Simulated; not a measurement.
TlSbTe$_{2}$, DFT, PBEsol, all-electron PAW with datasets made for the crystal, scalar-relativistic, run on 1 thread of Arm Neoverse V1 on a shared host.

The cell comes from COD entry 2310909, which wasn't checked; take it as a given geometry. The listed cell was then made from it by scaling, straining or moving an atom.

Command: `dft run input.yaml --threads 1 --pin off --max-ram 4096MiB --backend cpu --events-out ev --progress --plain --runs-dir out`

```yaml
crystal:
  lattice:
    - [2.1825971706, 1.260123064, 7.6626886174]
    - [-2.1825971706, 1.260123064, 7.6626886174]
    - [0.0, -2.520246128, 7.6626886174]
  atoms:
    - { symbol: Tl, position: [0.0, 0.0, 0.0] }
    - { symbol: Sb, position: [0.5, 0.5, 0.5] }
    - { symbol: Te, position: [0.243, 0.243, 0.243] }
    - { symbol: Te, position: [0.757, 0.757, 0.757] }
kpoints:
  mp_grid: { grid: [9, 9, 9] }
scf:
  occupations: { method: fermi_dirac, width: 0.05 }
hamiltonian:
  xc: pbesol
  pseudopotentials: { kind: all_electron, datasets: crystal }
output:
  forces: true
  stress: true
  eigenvalues: true
  efg: { contact_densities: true }
```

Question: How large is the problem that the program sets up?

Answer: 85 irreducible k-points, 1087 plane waves at Γ, 21 bands.

Question: About how long does it take, and how much memory does it use?

Answer: 32 s of wall time for 9 SCF iterations, with a peak of 1 GiB. Times on shared machines scatter by tens of per cent.

Question: And the same cell and mesh by PAW with the default files, asked for forces, stress, eigenvalues, efg, on the same hardware?

Answer: 26 s, peak memory 0.6 GiB.
